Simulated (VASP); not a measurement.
# In2Te3 (Imm2) in VASP: notebook

Aim: see how the results for In2Te3 move with the level of theory and the settings. Levels: LDA, PBEsol. Tasks: band structure.

Everything below comes from runs of VASP 6.6.1. Logs are shortened: lines on timing, memory, paths and dates and some standing lists are left out, and cuts for length are marked.

### Step 1. The crystal as given

It takes space group Imm2 (No. 44, orthorhombic). The conventional cell has a = 4.474 Å, b = 13.414 Å, c = 6.449 Å, α = 90.00°, β = 90.00°, γ = 90.00°. Te (site symmetry m) is surrounded by 3 In at 2.86 to 2.89 Å. Te (site symmetry mm2) is surrounded by 2 In at 2.76 Å. In (site symmetry m) has 4 Te at 2.76 to 2.89 Å as nearest neighbours.

The cell is a database's computed one.

### Step 2. Band structure, LDA, spin-orbit coupling, no magnetisation

Input file INCAR:

```
SYSTEM = In2Te3
PREC = Accurate ; ENCUT = 520
EDIFF = 1E-6 ; ISMEAR = 0
SIGMA = 0.02 ; LREAL = .False.
LASPH = .True. ; NELM = 60
ALGO = Normal ; ISIF = 2
LWAVE = .False. ; LCHARG = .False.
LNONCOLLINEAR = .True. ; MAGMOM = 0 0 0 0 0 0 0 0 0 0 0 0 0 0 0
LORBIT = 11 ; LSORBIT = .True.
GGA_COMPAT = .False. ; GGA = CA
KPAR = 4
```

Input file KPOINTS:

```
regular mesh
0
Gamma
  6 6 6
  0 0 0
```

Input file POSCAR:

```
In2Te3
1.0
   -2.2370915000      6.7067840950      3.2243583125
    2.2370915000     -6.7067840950      3.2243583125
    2.2370915000      6.7067840950     -3.2243583125
Te In
3 2
Direct
    0.3709840000      0.0234335000      0.3475505000
    0.9731835000      0.9731835000      0.0000000000
    0.6758830000      0.0234335000      0.6524495000
    0.0787470000      0.2400540000      0.8386930000
    0.4013610000      0.2400540000      0.1613070000
```

Input file KPOINTS_OPT:

```
path GXLTWRX1ZGYSW,L1Y,Y1Z
20
line-mode
reciprocal
 0.0000000000  0.0000000000  0.0000000000  G
 0.2778149864 -0.2778149864 -0.2778149864  X

 0.2778149864 -0.2778149864 -0.2778149864  X
 0.0855977026 -0.4700322703 -0.0855977026  L

 0.0855977026 -0.4700322703 -0.0855977026  L
 0.0000000000 -0.5000000000  0.0000000000  T

 0.0000000000 -0.5000000000  0.0000000000  T
-0.2500000000 -0.2500000000 -0.2500000000  W

-0.2500000000 -0.2500000000 -0.2500000000  W
 0.0000000000  0.0000000000 -0.5000000000  R

 0.0000000000  0.0000000000 -0.5000000000  R
-0.2778149864  0.2778149864 -0.7221850136  X1

-0.2778149864  0.2778149864 -0.7221850136  X1
-0.5000000000  0.5000000000 -0.5000000000  Z

-0.5000000000  0.5000000000 -0.5000000000  Z
 0.0000000000  0.0000000000  0.0000000000  G

 0.0000000000  0.0000000000  0.0000000000  G
-0.3077827161 -0.3077827161  0.3077827161  Y

-0.3077827161 -0.3077827161  0.3077827161  Y
-0.5000000000  0.0000000000  0.0000000000  S

-0.5000000000  0.0000000000  0.0000000000  S
-0.2500000000 -0.2500000000 -0.2500000000  W

-0.0855977026 -0.5299677297  0.0855977026  L1
-0.3077827161 -0.3077827161  0.3077827161  Y

-0.6922172839  0.3077827161 -0.3077827161  Y1
-0.5000000000  0.5000000000 -0.5000000000  Z
```

Potentials or basis: VASP PAW LDA potentials, release 64 (Te, In_d).

Started as:

```console
$ cat potpaw_LDA.64/Te/POTCAR potpaw_LDA.64/In_d/POTCAR > POTCAR
$ mpirun -np 4 vasp_ncl > vasp.out
```

OUTCAR:

```text
SYSTEM = In2Te3
   PREC = Accurate
   ENCUT = 520
   EDIFF = 1E-6
   ISMEAR = 0
   LREAL = .False.
   LASPH = .True.
   NELM = 60
   ISIF = 2
   LNONCOLLINEAR = .True.
   LORBIT = 11
   LSORBIT = .True.
   GGA = CA

 ion  position               nearest neighbor table
   1  0.371  0.023  0.348-   5 2.86   4 2.89   4 2.89
   2  0.973  0.973  0.000-   4 2.76   5 2.76
   3  0.676  0.023  0.652-   4 2.86   5 2.89   5 2.89
   4  0.079  0.240  0.839-   2 2.76   3 2.86   1 2.89   1 2.89
   5  0.401  0.240  0.161-   2 2.76   1 2.86   3 2.89   3 2.89

  LATTYP: Found a body centered orthorhombic cell.
 ALAT       =     4.4741830000
 B/A-ratio  =     1.4413171354
 C/A-ratio  =     2.9979927486

  Lattice vectors:

 A1 = (  -2.2370915000,   6.7067840950,  -3.2243583125)
 A2 = (   2.2370915000,   6.7067840950,   3.2243583125)
 A3 = (   2.2370915000,  -6.7067840950,  -3.2243583125)

Analysis of symmetry for initial positions (statically):
=====================================================================
 Subroutine PRICEL returns:
 Original cell was already a primitive cell.

 Routine SETGRP: Setting up the symmetry group for a
 body centered orthorhombic supercell.

 Subroutine GETGRP returns: Found  4 space group operations
 (whereof  4 operations were pure point group operations)
 out of a pool of  8 trial point group operations.

The static configuration has the point symmetry C_2v.

Analysis of symmetry for dynamics (positions and initial velocities):
=====================================================================
 Subroutine PRICEL returns:
 Original cell was already a primitive cell.

 Routine SETGRP: Setting up the symmetry group for a
 body centered orthorhombic supercell.

 Subroutine GETGRP returns: Found  4 space group operations
 (whereof  4 operations were pure point group operations)
 out of a pool of  8 trial point group operations.

The dynamic configuration has the point symmetry C_2v.

Analysis of structural, dynamic, and magnetic symmetry:
=====================================================================
 Subroutine PRICEL returns:
 Original cell was already a primitive cell.

 Routine SETGRP: Setting up the symmetry group for a
 body centered orthorhombic supercell.

 Subroutine GETGRP returns: Found  4 space group operations
 (whereof  4 operations were pure point group operations)
 out of a pool of  8 trial point group operations.

The overall configuration has the point symmetry C_2v.

 Subroutine INISYM returns: Found  4 space group operations
 (whereof  4 operations are pure point group operations),
 and found     1 'primitive' translations

----------------------------------------------------------------------------------------

                                     Primitive cell

  volume of cell :     193.5091

  direct lattice vectors                    reciprocal lattice vectors
    -2.237091500  6.706784095  3.224358313     0.000000000  0.074551379  0.155069614
     2.237091500 -6.706784095  3.224358313     0.223504492  0.000000000  0.155069614
     2.237091500  6.706784095 -3.224358313     0.223504492  0.074551379  0.000000000

  length of vectors
     7.770586709  7.770586709  7.770586709     0.172059563  0.272030960  0.235610200

  position of ions in fractional coordinates (direct lattice)
     0.370984000  0.023433500  0.347550500
     0.973183500  0.973183500  0.000000000
     0.675883000  0.023433500  0.652449500
     0.078747000  0.240054000  0.838693000
     0.401361000  0.240054000  0.161307000

  ion indices of the primitive-cell ions
   primitive index   ion index
                 1           1
                 2           2
                 3           3
                 4           4
                 5           5
[... 88 lines left out ...]
   EFERMI_NEDOS =   21; number of points for ismear=-14 and -15
   IALGO  =     38    algorithm
   IMIX   =      4    mixing-type and parameters
     AMIX     =   0.40;   BMIX     =  1.00
     AMIX_MAG =   1.60;   BMIX_MAG =  1.00
  volume/ion in A,a.u.               =      38.70       261.17
[... 43 lines left out ...]
     2.237091500 -6.706784095  3.224358313     0.223504492  0.000000000  0.155069614
     2.237091500  6.706784095 -3.224358313     0.223504492  0.074551379  0.000000000

 POSITION                                       TOTAL-FORCE (eV/Angst)
 -----------------------------------------------------------------------------------
      0.00000      4.66189      0.15112        -0.000000     -0.113658     -0.082822
      0.00000      0.00000      6.27578         0.000000      0.000000      0.155922
      0.00000      8.75168      0.15112         0.000000      0.113658     -0.082822
      2.23709      4.54308     -1.67632         0.000000      0.023420      0.004861
      0.00000      2.16370      1.54804         0.000000     -0.023420      0.004861
 -----------------------------------------------------------------------------------
    total drift:                               -0.000000     -0.000000     -0.000599

  FREE ENERGIE OF THE ION-ELECTRON SYSTEM (eV)
  ---------------------------------------------------
  free  energy   TOTEN  =       -19.2791845991 eV

  energy  without entropy=      -19.2791709051  energy(sigma->0) =      -19.27917775

 Spin-Orbit-Coupling matrix elements

 Ion:    1  E_soc:     -0.2251062
 l=   1
     0.0000000    -0.0383164    -0.0376524
    -0.0383164     0.0000000    -0.0364465
    -0.0376524    -0.0364465     0.0000000
 l=   2
     0.0000000    -0.0000065     0.0000000    -0.0000094    -0.0000332
    -0.0000065     0.0000000    -0.0000302    -0.0000123    -0.0000008
     0.0000000    -0.0000302     0.0000000    -0.0000200     0.0000000
    -0.0000094    -0.0000123    -0.0000200     0.0000000    -0.0000254
    -0.0000332    -0.0000008     0.0000000    -0.0000254     0.0000000
 l=   3
     0.0000000     0.0000000     0.0000000     0.0000000     0.0000000     0.0000000     0.0000000
     0.0000000     0.0000000     0.0000000     0.0000000     0.0000000     0.0000000     0.0000000
     0.0000000     0.0000000     0.0000000     0.0000000     0.0000000     0.0000000     0.0000000
     0.0000000     0.0000000     0.0000000     0.0000000     0.0000000     0.0000000     0.0000000
[... 69 lines left out ...]
 l=   2
     0.0000000    -0.0012996     0.0000000    -0.0013055    -0.0052465
    -0.0012996     0.0000000    -0.0039312    -0.0013137    -0.0013258
     0.0000000    -0.0039312     0.0000000    -0.0039298     0.0000000
    -0.0013055    -0.0013137    -0.0039298     0.0000000    -0.0013237
    -0.0052465    -0.0013258     0.0000000    -0.0013237     0.0000000
 l=   3
     0.0000000     0.0000000     0.0000000     0.0000000     0.0000000     0.0000000     0.0000000
     0.0000000     0.0000000     0.0000000     0.0000000     0.0000000     0.0000000     0.0000000
     0.0000000     0.0000000     0.0000000     0.0000000     0.0000000     0.0000000     0.0000000
     0.0000000     0.0000000     0.0000000     0.0000000     0.0000000     0.0000000     0.0000000
     0.0000000     0.0000000     0.0000000     0.0000000     0.0000000     0.0000000     0.0000000
     0.0000000     0.0000000     0.0000000     0.0000000     0.0000000     0.0000000     0.0000000
     0.0000000     0.0000000     0.0000000     0.0000000     0.0000000     0.0000000     0.0000000

 total charge

# of ion       s       p       d       tot
------------------------------------------
    1        1.393   1.962   0.020   3.375
    2        1.392   1.967   0.018   3.378
    3        1.393   1.962   0.020   3.375
    4        0.873   0.625   9.875  11.373
    5        0.873   0.625   9.875  11.373
--------------------------------------------------
tot          5.924   7.141  19.809  32.873

 magnetization (x)

# of ion       s       p       d       tot
------------------------------------------
    1        0.000  -0.000   0.000   0.000
    2       -0.000   0.000   0.000  -0.000
    3       -0.000   0.000  -0.000  -0.000
    4        0.000   0.000  -0.000   0.000
    5       -0.000  -0.000   0.000  -0.000
--------------------------------------------------
tot         -0.000   0.000   0.000  -0.000

 magnetization (y)

# of ion       s       p       d       tot
------------------------------------------
    1        0.000  -0.000   0.000  -0.000
    2       -0.000  -0.000  -0.000  -0.000
    3       -0.000   0.000  -0.000   0.000
    4        0.000  -0.000  -0.000   0.000
    5       -0.000   0.000   0.000  -0.000
--------------------------------------------------
tot         -0.000  -0.000   0.000  -0.000

 magnetization (z)

# of ion       s       p       d       tot
------------------------------------------
    1       -0.000   0.000   0.000   0.000
    2       -0.000   0.000  -0.000  -0.000
    3        0.000  -0.000  -0.000  -0.000
    4       -0.000   0.000   0.000  -0.000
    5        0.000  -0.000  -0.000  -0.000
--------------------------------------------------
tot         -0.000   0.000  -0.000   0.000
```

Wall time 28 min (4 MPI ranks of AMD EPYC 9R45 (Zen 5), shared host); peak memory 2.2 GiB.

Results:

```yaml
Free_energy: -19.2792 eV
Pressure: -2.7 GPa
Largest_force: 0.156 eV/Å
Valence_electrons_inside_the_program's_atomic_spheres: Te 3.38; In 11.37
```

Forces in eV/Å, atoms in the order of the input:
```
Te   0.000 -0.114 -0.083
Te   0.000  0.000  0.156
Te   0.000  0.114 -0.083
In   0.000  0.023  0.005
In   0.000 -0.023  0.005
```

Stress tensor (GPa, compression positive):
```
-2.64  0.00  0.00
 0.00 -2.79  0.00
 0.00  0.00 -2.80
```

### Step 3. Band structure, LDA

Input file INCAR:

```
SYSTEM = In2Te3
ALGO     = Normal         ! electronic algorithm
EDIFF    = 1E-6           ! SCF threshold, eV
ENCUT    = 520            ! plane-wave cutoff, eV
ISIF     = 2              ! what is computed and relaxed
ISMEAR   = 0              ! smearing method
KPAR     = 2            
LASPH    = .True.         ! aspherical terms in the spheres
LCHARG   = .False.        ! write CHGCAR
LREAL    = .False.        ! projectors in reciprocal space
LWAVE    = .False.        ! write WAVECAR
NELM     = 60             ! most SCF steps
PREC     = Accurate       ! precision mode
SIGMA    = 0.02           ! smearing width, eV
```

Input file KPOINTS:

```
k-points
0
Gamma
  8 8 8
  0 0 0
```

POSCAR is that of step 2.

KPOINTS_OPT: that of step 2 with these lines changed.

```diff
@@ -1,3 +1,3 @@
 path GXLTWRX1ZGYSW,L1Y,Y1Z
-20
+15
 line-mode
```

Potentials or basis: VASP PAW LDA potentials, release 64 (Te, In_d).

Started as:

```console
$ cat potpaw_LDA.64/Te/POTCAR potpaw_LDA.64/In_d/POTCAR > POTCAR
$ mpirun -np 2 vasp_std > vasp.out
```

It took 19 min on 2 MPI ranks of Intel Xeon Platinum 8488C (Sapphire Rapids), shared host; peak memory 0.83 GiB.

Results (log left out):

* Free energy: -18.8604 eV
* Pressure: -2.9 GPa
* Largest force: 0.203 eV/Å
* Band gap along the path: none (metal or under the smearing width)

Forces on the atoms (eV/Å):
```
Te   0.000 -0.125 -0.092
Te   0.000  0.000  0.203
Te   0.000  0.125 -0.092
In   0.000  0.038 -0.010
In   0.000 -0.038 -0.010
```

Stress tensor (GPa, compression positive):
```
-2.78  0.00  0.00
 0.00 -2.98  0.00
 0.00  0.00 -2.98
```

Levels at the corners of the path, in eV from the Fermi level:
```
point  band 18  band 19  band 20  band 21  band 22  band 23  band 24  band 25  band 26
    Γ    -2.28    -1.74    -0.76    -0.76    -0.07    -0.05     1.57     2.69     3.36
    X    -2.56    -2.55    -2.26    -1.55    -1.51     0.78     1.20     1.88     2.07
    X    -2.56    -2.55    -2.26    -1.55    -1.51     0.78     1.20     1.88     2.07
    L    -2.86    -2.66    -1.81    -1.41    -1.09     0.80     1.70     2.90     3.21
    L    -2.86    -2.66    -1.81    -1.41    -1.09     0.80     1.70     2.90     3.21
    T    -3.06    -2.67    -1.68    -1.35    -0.86     0.48     1.81     3.02     3.52
    T    -3.06    -2.67    -1.68    -1.35    -0.86     0.48     1.81     3.02     3.52
    W    -3.01    -2.36    -2.20    -1.47    -0.88     1.03     1.56     3.20     3.32
    W    -3.01    -2.36    -2.20    -1.47    -0.88     1.03     1.56     3.20     3.32
    R    -2.72    -2.37    -2.23    -1.79    -1.59     0.76     1.52     1.80     2.74
    R    -2.72    -2.37    -2.23    -1.79    -1.59     0.76     1.52     1.80     2.74
   X1    -2.56    -2.55    -2.26    -1.55    -1.51     0.78     1.20     1.88     2.07
   X1    -2.56    -2.55    -2.26    -1.55    -1.51     0.78     1.20     1.88     2.07
    Z    -2.52    -2.02    -1.78    -1.42     0.00     0.72     1.12     1.44     3.29
    Z    -2.52    -2.02    -1.78    -1.42     0.00     0.72     1.12     1.44     3.29
    Γ    -2.28    -1.74    -0.76    -0.76    -0.07    -0.05     1.57     2.69     3.37
    Γ    -2.28    -1.74    -0.76    -0.76    -0.07    -0.05     1.57     2.69     3.36
    Y    -2.20    -1.71    -1.49    -1.43    -0.25     0.31     0.82     1.93     3.47
    Y    -2.20    -1.71    -1.49    -1.43    -0.25     0.31     0.82     1.93     3.47
    S    -2.03    -1.87    -1.80    -1.52    -0.33     0.36     1.37     2.51     3.27
    S    -2.03    -1.87    -1.80    -1.52    -0.33     0.36     1.37     2.51     3.27
    W    -3.01    -2.36    -2.20    -1.47    -0.88     1.03     1.56     3.20     3.32
   L1    -2.86    -2.66    -1.81    -1.41    -1.09     0.80     1.70     2.90     3.21
    Y    -2.20    -1.71    -1.49    -1.43    -0.25     0.31     0.82     1.93     3.47
   Y1    -2.20    -1.71    -1.49    -1.43    -0.25     0.31     0.82     1.93     3.48
    Z    -2.52    -2.02    -1.78    -1.42     0.00     0.72     1.12     1.44     3.29
```

Caveat: spin-orbit coupling is left out, which moves the levels of the heavy elements.

### Step 4. Band structure, PBEsol

INCAR: that of step 3 with these lines changed.

```diff
@@ -4,2 +4,3 @@
 ENCUT    = 520            ! plane-wave cutoff, eV
+GGA      = PS             ! functional
 ISIF     = 2              ! what is computed and relaxed
```

KPOINTS is that of step 3.

POSCAR is that of step 3.

KPOINTS_OPT is that of step 3.

Potentials or basis: VASP PAW PBE potentials, release 64 (Te, In_d).

Started as:

```console
$ cat potpaw_PBE.64/Te/POTCAR potpaw_PBE.64/In_d/POTCAR > POTCAR
$ mpirun -np 2 vasp_std > vasp.out
```

Run time: 15 min. Hardware: 2 MPI ranks of Intel Xeon Platinum 8488C (Sapphire Rapids), shared host; peak memory 0.83 GiB.

It converged, with:

```
Free energy             : -17.6967 eV
Pressure                : -1.8 GPa
Largest force           : 0.094 eV/Å
Band gap on the k mesh  : 0.03 eV, indirect (least direct gap 0.10 eV)
Band gap along the path : 0.03 eV, indirect (least direct gap 0.10 eV)
```

Forces on the atoms (eV/Å):
```
Te   0.000 -0.057 -0.033
Te   0.000  0.000  0.094
Te   0.000  0.057 -0.033
In   0.000  0.031 -0.014
In   0.000 -0.031 -0.014
```

Levels at the corners of the path, in eV from the valence-band top:
| point | band 19 | band 20 | band 21 | band 22 | band 23 | band 24 | band 25 | band 26 |
| --- | --- | --- | --- | --- | --- | --- | --- | --- |
| Γ | -1.74 | -0.76 | -0.76 | -0.07 | 0.03 | 1.61 | 2.72 | 3.41 |
| X | -2.55 | -2.25 | -1.55 | -1.51 | 0.83 | 1.25 | 1.92 | 2.11 |
| X | -2.55 | -2.25 | -1.55 | -1.51 | 0.83 | 1.25 | 1.92 | 2.11 |
| L | -2.66 | -1.80 | -1.41 | -1.09 | 0.86 | 1.75 | 2.93 | 3.24 |
| L | -2.66 | -1.80 | -1.41 | -1.09 | 0.86 | 1.75 | 2.93 | 3.24 |
| T | -2.67 | -1.67 | -1.35 | -0.86 | 0.54 | 1.86 | 3.05 | 3.55 |
| T | -2.67 | -1.67 | -1.35 | -0.86 | 0.54 | 1.86 | 3.05 | 3.55 |
| W | -2.35 | -2.20 | -1.46 | -0.88 | 1.08 | 1.61 | 3.23 | 3.36 |
| W | -2.35 | -2.20 | -1.46 | -0.88 | 1.08 | 1.61 | 3.23 | 3.36 |
| R | -2.36 | -2.22 | -1.79 | -1.59 | 0.80 | 1.56 | 1.84 | 2.77 |
| R | -2.36 | -2.22 | -1.79 | -1.59 | 0.80 | 1.56 | 1.84 | 2.77 |
| X1 | -2.55 | -2.25 | -1.55 | -1.51 | 0.83 | 1.25 | 1.92 | 2.11 |
| X1 | -2.55 | -2.25 | -1.55 | -1.51 | 0.83 | 1.25 | 1.92 | 2.11 |
| Z | -2.01 | -1.77 | -1.43 | 0.00 | 0.77 | 1.17 | 1.48 | 3.33 |
| Z | -2.01 | -1.77 | -1.43 | 0.00 | 0.77 | 1.17 | 1.48 | 3.34 |
| Γ | -1.74 | -0.76 | -0.76 | -0.07 | 0.03 | 1.61 | 2.72 | 3.42 |
| Γ | -1.74 | -0.76 | -0.76 | -0.07 | 0.03 | 1.61 | 2.72 | 3.41 |
| Y | -1.71 | -1.49 | -1.42 | -0.25 | 0.37 | 0.87 | 1.97 | 3.52 |
| Y | -1.71 | -1.49 | -1.42 | -0.25 | 0.37 | 0.87 | 1.97 | 3.52 |
| S | -1.87 | -1.79 | -1.52 | -0.33 | 0.42 | 1.42 | 2.55 | 3.31 |
| S | -1.87 | -1.79 | -1.52 | -0.33 | 0.42 | 1.42 | 2.55 | 3.31 |
| W | -2.35 | -2.20 | -1.46 | -0.88 | 1.08 | 1.61 | 3.23 | 3.36 |
| L1 | -2.66 | -1.80 | -1.41 | -1.09 | 0.86 | 1.75 | 2.93 | 3.25 |
| Y | -1.71 | -1.49 | -1.42 | -0.25 | 0.37 | 0.87 | 1.97 | 3.57 |
| Y1 | -1.71 | -1.49 | -1.42 | -0.25 | 0.37 | 0.87 | 1.97 | 3.53 |
| Z | -2.01 | -1.77 | -1.43 | 0.00 | 0.77 | 1.17 | 1.48 | 3.33 |

Caveat: the PAW data sets were made with another functional, which shifts forces and pressure a little; spin-orbit coupling is left out, which moves the levels of the heavy elements. Expect the measured gap to be larger: semilocal functionals such as PBEsol lack the derivative discontinuity.

### Step 5. Overview

```tsv
level	potentials or basis	spin	k mesh	pressure (GPa)	largest force (eV/Å)
LDA	VASP PAW LDA potentials, release 64 (Te, In_d)	SOC, no magnetisation	6 × 6 × 6	-2.7	0.16
LDA	VASP PAW LDA potentials, release 64 (Te, In_d)	off	8 × 8 × 8	-2.9	0.20
PBEsol	VASP PAW PBE potentials, release 64 (Te, In_d)	off	8 × 8 × 8	-1.8	0.09
```

Alike in all rows: task band structure; cell as given; cutoff (eV) 520; smearing gaussian 0.02 eV.

Caveats: spin-orbit coupling is left out, which moves the levels of the heavy elements (some runs); the PAW data sets were made with another functional, which shifts forces and pressure a little (some runs).

Absolute energies hang on the potentials; compare differences alone.
